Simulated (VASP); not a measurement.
Crystal: SiO2.

```
Si O
1.0
     5.06052    0.00000    0.00000
    -2.53026    4.38254    0.00000
     0.00000    0.00000    5.54135
Si O
3 6
Direct
  0.50000 0.00000 0.00000
  0.50000 0.50000 0.66667
  0.00000 0.50000 0.33333
  0.20861 0.79139 0.16667
  0.20861 0.41721 0.50000
  0.41721 0.20861 0.83333
  0.79139 0.20861 0.16667
  0.79139 0.58279 0.50000
  0.58279 0.79139 0.83333
```

The cell comes from a database or a generator and needn't be the stable form of this composition.

Base run:

| Property | Result |
| --- | --- |
| Program | VASP 6.6.1 |
| Functional | r2SCAN |
| Potentials or basis | VASP PAW PBE potentials, release 64 (Si, O) |
| Cutoff | 520 eV |
| k mesh | 6 × 6 × 6 |
| Occupations | gaussian, width 0.02 eV |
| Spin | no spin polarisation |

Its results: band gap on the k mesh 6.30 eV, indirect (least direct gap 6.49 eV); pressure 0.3 GPa; largest force 0.020 eV/Å.

**Question.** The run is repeated on the same cell with these changes: functional from r2SCAN to LDA; potentials or basis from VASP PAW PBE potentials, release 64 (Si, O) to VASP PAW LDA potentials, release 64 (Si, O). What comes out?

**Answer.** Band gap on the k mesh 5.45 eV, indirect (least direct gap 5.64 eV); pressure -1.1 GPa; largest force 0.012 eV/Å.

Caveats: the PAW data sets were made with another functional, which shifts forces and pressure a little (some runs).

Wall time of the runs with 9 atoms in the input: LDA band structure, 2.1 min; r2SCAN band structure, 9.1 min. They ran on 2 MPI ranks of AMD EPYC 9R14 (Zen 4). Launch command: `mpirun -np 2 vasp_std > vasp.out`. This isn't a like-for-like benchmark. The hosts were shared, so the times are rough.
